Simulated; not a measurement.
Here is a calculation.

Contents of input.yaml:

```yaml
crystal:
  lattice:
    - [3.8417188846, 0.0, 0.0]
    - [-1.9208594423, 3.3270261483, 0.0]
    - [0.0, 0.0, 6.33293273]
  atoms:
    - { symbol: Ga, position: [0.3333333333, 0.6666666667, 5.449e-05] }
    - { symbol: Ga, position: [0.6666666667, 0.3333333333, 0.50005449] }
    - { symbol: P, position: [0.3333333333, 0.6666666667, 0.37394551] }
    - { symbol: P, position: [0.6666666667, 0.3333333333, 0.87394551] }
kpoints:
  mp_grid: { grid: [8, 8, 4] }
scf:
  occupations: { method: fermi_dirac, width: 0.05 }
hamiltonian:
  xc: pbesol
  pseudopotentials: { kind: all_electron, lapw: { basis_error: 0.002 } }
output:
  forces: true
  stress: true
relax:
  f_tol: 0.02
  max_steps: 60
  cell: { p_target: 5 }
```

Potentials or basis: all-electron LAPW, scalar-relativistic.

Launch:

```console
$ dft run input.yaml --threads 2 --pin off --max-ram 8192MiB --backend cpu --events-out ev --progress --plain --runs-dir out
```

Q: Estimate the relaxed cell.

A: a = 3.765 Å, b = 3.765 Å, c = 6.213 Å, α = 90.00°, β = 90.00°, γ = 120.00°.

Q: Estimate the band gap on the k mesh.

A: 1.32 eV.

Final structure:
```yaml
crystal:
  lattice:
    - [3.76493, 0.00000, 0.00000]
    - [-1.88246, 3.26052, 0.00000]
    - [0.00000, 0.00000, 6.21268]
  atoms:
    - { symbol: Ga, position: [0.33333, 0.66667, 0.00030] }
    - { symbol: Ga, position: [0.66667, 0.33333, 0.50030] }
    - { symbol: P, position: [0.33333, 0.66667, 0.37370] }
    - { symbol: P, position: [0.66667, 0.33333, 0.87370] }
```

A k mesh can miss the band edges. As with any semilocal functional, this PBEsol gap is likely too small.

Time and hardware: the PBEsol cell relaxation behind this (4 atoms in its input) needed 63 s on 2 threads of Arm Neoverse V2, with a peak memory of 0.4 GiB. The host was shared, and the program was a development build.
